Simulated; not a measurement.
S on an O site in MgO, calculated

Computed with a plane-wave PAW code (scalar-relativistic, PAW set soft_2): PBEsol, no spin polarisation, 420 eV cutoff, k-mesh 2×2×2 shifted by half a step.

The relaxed host crystal (Kohn–Sham gap 4.62 eV):

```cif
data_structure
_symmetry_space_group_name_H-M 'P 1'
_symmetry_Int_Tables_number 1
_cell_length_a 2.9798
_cell_length_b 2.9798
_cell_length_c 2.9798
_cell_angle_alpha 60.000
_cell_angle_beta 60.000
_cell_angle_gamma 60.000
_cell_volume 18.71
loop_
_atom_site_label
_atom_site_type_symbol
_atom_site_fract_x
_atom_site_fract_y
_atom_site_fract_z
_atom_site_occupancy
Mg1 Mg 0.00000 0.00000 0.00000 1
O1 O 0.50000 0.50000 0.50000 1
```

Supercell of 32 atoms, rows of the matrix [[1,1,1],[1,1,-3],[-3,1,1]] times the cell vectors; S on an O site at (0.500, 0.500, 0.500) in fractions of the cell above. Atoms are relaxed at the host's cell.

Distances from the S atom (Å), by shell of the perfect crystal:

```csv
shell,perfect crystal,"relaxed, charge 0"
6 Mg,2.11,2.26
```

| charge | gap of the cell on the mesh (eV) | carriers |
| --- | --- | --- |
| 0 | 5.89 | none in the bands |

On this mesh the host's own supercell has a gap of 6.07 eV.

Formation energy of the neutral defect: 5.38 eV, taking atoms from and to the elements' standard states (no corrections for gases), so it belongs to those chemical potentials alone.

Relaxed cell at charge 0:

```
MgO S_O charge 0
1.0
     4.2140    4.2140    4.2140
    -4.2140   -4.2140    4.2140
     4.2140   -4.2140   -4.2140
Mg S O
16 1 15
Direct
  0.7683 0.2500 0.0183
  0.0000 0.0000 0.0000
  0.7683 0.5183 0.7500
  0.0000 0.2500 0.7500
  0.2317 0.9817 0.7500
  0.2500 0.7500 0.0000
  0.5000 0.5183 0.0183
  0.7500 0.0000 0.2500
  0.7500 0.7500 0.5000
  0.0000 0.5000 0.5000
  0.2317 0.2500 0.4817
  0.5000 0.9817 0.4817
  0.5000 0.7500 0.7500
  0.0000 0.7500 0.2500
  0.2500 0.5000 0.2500
  0.5000 0.2500 0.2500
  0.5000 0.2500 0.7500
  0.7540 0.9960 0.7500
  0.5000 0.5040 0.4960
  0.7540 0.2500 0.4960
  0.9920 0.9960 0.4960
  0.0000 0.7500 0.7500
  0.2460 0.5040 0.7500
  0.5000 0.9960 0.0040
  0.5000 0.7500 0.2500
  0.7540 0.5040 0.2580
  0.0000 0.2500 0.2500
  0.2460 0.9960 0.2420
  0.2460 0.7420 0.4960
  0.7540 0.7580 0.0040
  0.0080 0.5040 0.0040
  0.2460 0.2500 0.0040
```

Caveats: semilocal functionals make gaps too small, which shifts levels too; small supercell, so energies and levels can be off by tenths of an eV; the atoms kept the symmetry of the start, so a distorted state could lie lower.

Time and hardware: 4 of the runs behind this (inputs of 2 to 32 atoms) needed 0.62 to 6.8 s of wall time each, on 8 threads of Arm Neoverse V1. Of these: PBEsol cell relaxation (2 atoms), 1.4 s; PBEsol single point (32 atoms), 1.9 s; PBEsol relaxation (32 atoms), 6.8 s. Launch command: `dft run input.yaml --threads 8 --pin off --max-ram 16384MiB --backend cpu --events-out ev --progress --plain --runs-dir out`. The times give a sense of scale, and aren't a controlled comparison. The machines were shared, so the times are rough. The program was a development build.
